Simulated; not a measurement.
# TiBrO: do energies and stresses tell the same story?

These are results of an electronic-structure code, DFT PBE+U+D3(BJ), scalar-relativistic, plane waves, PAW, not measurements.

Plane waves to 420 eV, a k mesh through Γ of 8×8×4 on the computed 6-atom cell and Gaussian smearing (0.02 eV); U_eff Ti 4.00 eV on the d shells (Löwdin-orthogonalised atomic orbitals); collinear spin from starting moments 0.78 0.78 0 0 0 0 μB.

Relaxed cell: Pmmn, a = 3.576 Å, b = 3.810 Å, c = 8.499 Å, α = 90.00°, β = 90.00°, γ = 90.00°, 6 atoms in the primitive cell. Whether it is the stable form of this composition wasn't checked.

Energies at zero smearing and pressures from the stress tensor, at volumes with shape and atoms relaxed:
```tsv
V (Å³/atom)	E − E(first) (meV/atom)	P (GPa)
16.981	0.00	7.11
17.560	-20.77	4.53
18.139	-33.31	2.54
18.718	-39.56	1.06
19.297	-41.30	0.00
19.875	-40.06	-0.64
20.454	-37.06	-1.04
21.226	-31.97	-1.17
```

Problem. Check P = −dE/dV between neighbouring volumes, and get the bulk modulus from the pressures alone.

Solution. With 1 eV/Å³ = 160.2 GPa:
| middle V (Å³/atom) | −ΔE/ΔV (GPa) | mean P (GPa) |
| --- | --- | --- |
| 17.270 | 5.749 | 5.822 |
| 17.849 | 3.469 | 3.533 |
| 18.428 | 1.730 | 1.796 |
| 19.007 | 0.483 | 0.530 |
| 19.586 | -0.344 | -0.318 |
| 20.165 | -0.829 | -0.839 |
| 20.840 | -1.057 | -1.104 |

The two differ by 0.07 GPa at most. The mean of two end pressures misses the average over a step by about ΔV² P″/12, up to 0.05 GPa here; with that taken off 0.07 GPa remains, from the finite cutoff, the mesh or the relaxation's tolerance. Around V = 19.297 Å³/atom, the two neighbours give B = −V ΔP/ΔV = 19.297 × 1.70 / 1.158 = 28.3 GPa, against B0 = 26.3 GPa from the Birch–Murnaghan fit of the energies, which describes these points poorly (B0' = 13.7).

The state reached may not be the lowest one.

Only this magnetic start was tried.

Cost: 9 runs of about 40 core-minutes in all, on Arm Neoverse V2 (shared hosts).